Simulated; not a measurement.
**Structures of RuN2: which is lowest?**

Plane-wave DFT with scalar-relativistic PAW potentials, cutoff 420 eV, Γ-centred meshes chosen by cell and gap, Gaussian smearing with energies taken to zero width. Every cell was relaxed (cell and atoms) in a run of its own, within the symmetry of its start. Functional: PBE.

Relaxed structures (starts from databases or built by putting these elements on another compound's sites):
A. Pnnm, 6 atoms in the computed cell, a = 4.095 Å, b = 4.908 Å, c = 2.717 Å; sites (symmetry × multiplicity) Ru ..2/m × 2, N ..m × 4; start: database
B. Fd-3m, 6 atoms in the computed cell, a = 8.357 Å; sites (symmetry × multiplicity) Ru -43m × 8, N .-3m × 16; start: built

Problem. Rank them by energy. Could pressure change the order?

Solution.
| structure | group | E − E(lowest) (meV/atom) | V (Å³/atom) | gap on mesh (eV) |
| --- | --- | --- | --- | --- |
| A | Pnnm | 0.0 | 9.10 | 0.00 |
| B | Fd-3m | 396 | 24.31 | 0.00 |

A is lowest, 396 meV/atom under B. The lowest is also the densest of these, so pressure wouldn't bring one of the others in at first order. Other structures may lie lower than all of these, and vibrations aren't counted.

Time and hardware: of two timed runs behind this (PBE cell relaxation; inputs of 6 atoms), the shorter took 95 s of wall time and the longer 11 min, on 1 to 2 threads of Arm Neoverse V1 or Intel Xeon at 2.5 GHz (Skylake/Cascade Lake). The hosts were shared, so the times are rough. The program was a development build.
